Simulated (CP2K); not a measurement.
This CP2K 2026.2 run on CrB2 needs a look.

File crb2_scf.inp:

```
&GLOBAL
  PROJECT crb2_scf
  RUN_TYPE ENERGY_FORCE
  PRINT_LEVEL LOW
&END GLOBAL
&FORCE_EVAL
  METHOD QS
  STRESS_TENSOR ANALYTICAL
  &DFT
    BASIS_SET_FILE_NAME BASIS_MOLOPT
    BASIS_SET_FILE_NAME BASIS_MOLOPT_UZH
    POTENTIAL_FILE_NAME GTH_POTENTIALS
    UKS T
    MULTIPLICITY 5
    &MGRID
      CUTOFF 500
      REL_CUTOFF 60
      NGRIDS 4
    &END MGRID
    &QS
      METHOD GPW
      EPS_DEFAULT 1.0E-10
    &END QS
    &KPOINTS
      SCHEME MONKHORST-PACK 8 8 7
      GAMMA_CENTERED T
      SYMMETRY T
      SYMMETRY_BACKEND SPGLIB
    &END KPOINTS
    &SCF
      SCF_GUESS ATOMIC
      EPS_SCF 1.0E-6
      MAX_SCF 75
      ADDED_MOS 15 19
      CHOLESKY OFF
      EPS_EIGVAL 1.0E-7
      &DIAGONALIZATION ON
        ALGORITHM STANDARD
      &END DIAGONALIZATION
      &MIXING ON
        METHOD PULAY_MIXING
        ALPHA 0.4
        BETA 1.5
        NBUFFER 6
      &END MIXING
    &END SCF
    &XC
      &XC_FUNCTIONAL PBE
      &END XC_FUNCTIONAL
    &END XC
    &PRINT
      &KPOINTS ON
      &END KPOINTS
      &MULLIKEN ON
      &END MULLIKEN
      &MO ON
        ENERGIES T
        OCCUPATION_NUMBERS T
        &EACH
          QS_SCF 0
        &END EACH
        ADD_LAST NUMERIC
      &END MO
      &LOWDIN ON
      &END LOWDIN
      &HIRSHFELD ON
        SHAPE_FUNCTION DENSITY
      &END HIRSHFELD
    &END PRINT
  &END DFT
  &SUBSYS
    &CELL
      A 2.9700000000 0.0000000000 0.0000000000
      B -1.4850000000 2.5720954492 0.0000000000
      C 0.0000000000 0.0000000000 3.0700000000
      PERIODIC XYZ
    &END CELL
    &COORD
      Cr  0.0000000000 0.0000000000 0.0000000000
      B   1.4850000001 0.8573651496 1.5350000000
      B   -0.0000000001 1.7147302996 1.5350000000
    &END COORD
    &KIND Cr
      BASIS_SET DZVP-MOLOPT-SR-GTH-q14
      POTENTIAL GTH-PBE-q14
      MAGNETIZATION 3.0
    &END KIND
    &KIND B
      BASIS_SET DZVP-MOLOPT-PBE-GTH-q3
      POTENTIAL GTH-PBE-q3
      POTENTIAL_FILE_NAME POTENTIAL_UZH
    &END KIND
    &PRINT
      &ATOMIC_COORDINATES ON
      &END ATOMIC_COORDINATES
      &CELL ON
      &END CELL
      &SYMMETRY ON
      &END SYMMETRY
    &END PRINT
  &END SUBSYS
  &PRINT
    &FORCES ON
    &END FORCES
    &STRESS_TENSOR ON
    &END STRESS_TENSOR
  &END PRINT
&END FORCE_EVAL
```

Potentials or basis: GTH_POTENTIALS Cr GTH-PBE-q14; POTENTIAL_UZH B GTH-PBE-q3; DZVP-MOLOPT-SR-GTH, DZVP-MOLOPT-PBE-GTH basis.

Launch:

```sh
$ OMP_NUM_THREADS=1 cp2k.psmp -i crb2_scf.inp -o crb2_scf.out
```

crb2_scf.out:

```text

 CP2K| version string:                                       CP2K version 2026.2
 CP2K| Input file name                                              crb2_scf.inp

 GLOBAL| Force Environment number                                              1
 GLOBAL| Basis set file name                                        BASIS_MOLOPT
 GLOBAL| Potential file name                                      GTH_POTENTIALS
 GLOBAL| MM Potential file name                                     MM_POTENTIAL
 GLOBAL| Coordinate file name                                      __STD_INPUT__
 GLOBAL| Method name                                                        CP2K
 GLOBAL| Project name                                                   crb2_scf
 GLOBAL| Run type                                                   ENERGY_FORCE
 GLOBAL| FFT library                                                       FFTW3
 GLOBAL| Diagonalization library                                       ScaLAPACK
[... 159 lines left out ...]
     1 NoMix/Diag. 0.40E+00    6.4     0.45388007       -93.1780289639 -9.32E+01
     2 Pulay/Diag. 0.40E+00    7.8     0.20567288       -95.4218831058 -2.24E+00
     3 Pulay/Diag. 0.40E+00    7.8     0.06788628       -93.0134801544  2.41E+00
     4 Pulay/Diag. 0.40E+00    7.9     0.01093865       -92.2575561881  7.56E-01
     5 Pulay/Diag. 0.40E+00    7.9     0.00419656       -92.4399428739 -1.82E-01
     6 Pulay/Diag. 0.40E+00    7.9     0.00812188       -92.4511268891 -1.12E-02
     7 Pulay/Diag. 0.40E+00    7.8     0.00814072       -92.3956751504  5.55E-02
     8 Pulay/Diag. 0.40E+00    7.9     0.00876989       -92.5036300994 -1.08E-01
     9 Pulay/Diag. 0.40E+00    7.9     0.00411092       -92.3839865742  1.20E-01
    10 Pulay/Diag. 0.40E+00    7.8     0.00814471       -92.4181471888 -3.42E-02
    11 Pulay/Diag. 0.40E+00    7.9     0.00817637       -92.4988505109 -8.07E-02
[... 37 lines left out ...]
    49 Pulay/Diag. 0.40E+00    7.9     0.00014078       -92.5258960375 -3.05E-02
    50 Pulay/Diag. 0.40E+00    7.9     0.00837600       -92.5276882611 -1.79E-03
    51 Pulay/Diag. 0.40E+00    7.9     0.00008818       -92.4061658522  1.22E-01
    52 Pulay/Diag. 0.40E+00    7.9     0.00415077       -92.4077065485 -1.54E-03
    53 Pulay/Diag. 0.40E+00    7.9     0.00814304       -92.4409091050 -3.32E-02
    54 Pulay/Diag. 0.40E+00    7.9     0.00814443       -92.4878470533 -4.69E-02
    55 Pulay/Diag. 0.40E+00    7.9     0.00820479       -92.4449899613  4.29E-02
    56 Pulay/Diag. 0.40E+00    7.9     0.00412235       -92.4939113738 -4.89E-02
    57 Pulay/Diag. 0.40E+00    7.9     0.00418288       -92.5337711462 -3.99E-02
    58 Pulay/Diag. 0.40E+00    7.8     0.00010733       -92.5033371283  3.04E-02
```

**Question.** What happened, and what is wrong with the input?

**Answer.** The run was cut off at its time limit. The input holds a flaw that was put in on purpose: no smearing, whatever the gap (smearing = fixed; width = left out).

Timing: of two timed runs behind this (inputs of 3 atoms; 1 unconverged or failed), the shorter lasted 3.6 min of wall time and the longer 7.8 min, on one thread of Arm Neoverse V1. The hosts were shared, so the times are rough.
